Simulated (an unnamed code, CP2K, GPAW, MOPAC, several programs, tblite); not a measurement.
KSnSb (P6_3mc) from semi-empirical methods to plane-wave DFT

KSnSb (started from an entry of an open crystallographic database), relaxed with r2SCAN in the unnamed code, was computed with several methods. It is hexagonal, P6_3mc (No. 186); conventional cell a = 4.416 Å, c = 13.095 Å, 36.85 Å³ an atom. K has 4 Sb at 3.56–4.06 Å and 3 Sn at 3.68 Å; Sn has 3 Sb at 2.92 Å and 3 K at 3.68 Å; Sb has 3 Sn at 2.92 Å and 4 K at 3.56–4.06 Å. Spin-unpolarised throughout; all numbers are computed.

```cif
data_structure
_symmetry_space_group_name_H-M 'P6_3mc'
_symmetry_Int_Tables_number 186
_cell_length_a 4.4157
_cell_length_b 4.4157
_cell_length_c 13.0945
_cell_angle_alpha 90.000
_cell_angle_beta 90.000
_cell_angle_gamma 120.000
_cell_volume 221.12
loop_
_atom_site_label
_atom_site_type_symbol
_atom_site_symmetry_multiplicity
_atom_site_Wyckoff_symbol
_atom_site_fract_x
_atom_site_fract_y
_atom_site_fract_z
_atom_site_occupancy
K1 K 2 b 0.33333 0.66667 0.70218 1
Sn1 Sn 2 a 0.00000 0.00000 0.00002 1
Sb1 Sb 2 b 0.33333 0.66667 0.39190 1
```

Gaps and times are for a single point on this cell; volume and bulk modulus come from each method's own relaxation or energy curve at fixed shape, which is too stiff where a cell has free coordinates or axes. Times are rough, from shared hosts (Arm Neoverse V2), and each method has its own mesh and cell size. A double dagger marks a value from a curve with shape and coordinates held. GFN1-xTB (tblite): levels, charges or heat of formation failed a check of plausibility, so no values are given. PM6 (MOPAC), PM7 (MOPAC), GFN1-xTB (tblite), GFN2-xTB (tblite) treat a cluster of cells at its zone centre, which samples few k points: where these miss a band edge, the gap comes out too large for that reason alone. Gaps from k meshes are read at a limited set of points (mesh, symmetry points, PBE's band edges), so each method's own least gap may be somewhat smaller. xTB and the PM methods were fitted mostly to molecules, and can miss a solid's gap by electronvolts. Minimal bases can be far off for gaps. GLLB-SC's gap includes the derivative discontinuity. d marks a direct gap, i an indirect one (no mark: not told apart), a dash a value that wasn't computed or didn't pass its checks.

```csv
method,kind,gap (eV),own volume (Å³/atom),bulk modulus (GPa),atoms computed,processor time
GFN1-xTB (tblite),tight binding,–,–,–,54,–
PM7 (MOPAC),semi-empirical,6.14,37.60‡,48‡,54,–
PM6 (MOPAC),semi-empirical,5.20,–,–,54,–
GFN2-xTB (tblite),tight binding,0.65,–,–,54,–
"light PBE (260 eV, its own mesh)",light plane-wave,0.26 i,–,–,6,7.4 s
PBE,semilocal,0.27 i,37.95,26‡,6,13 s
PBE/SZV (CP2K),small basis,0.15 i,39.06‡,29‡,6,–
r2SCAN,semilocal,0.54 i,36.85,30‡,6,29 s
PBE/DZVP (CP2K),small basis,0.27 i,38.51‡,25‡,6,–
GLLB-SC (GPAW),model potential,0.75,–,–,6,–
```

Against r2SCAN (0.54 eV) the nearest gap at the points sampled is that of GFN2-xTB (tblite) (+0.11 eV) and the farthest that of PM7 (MOPAC) (+5.60 eV). r2SCAN is only a yardstick of convenience: semilocal gaps usually lie below measured ones, which GLLB-SC and hybrids aim to mend.

Volumes against r2SCAN's: PBE +3.0 %.

No spin-orbit coupling is included; it can move band edges with weight on the heavy atoms by tenths of an eV.
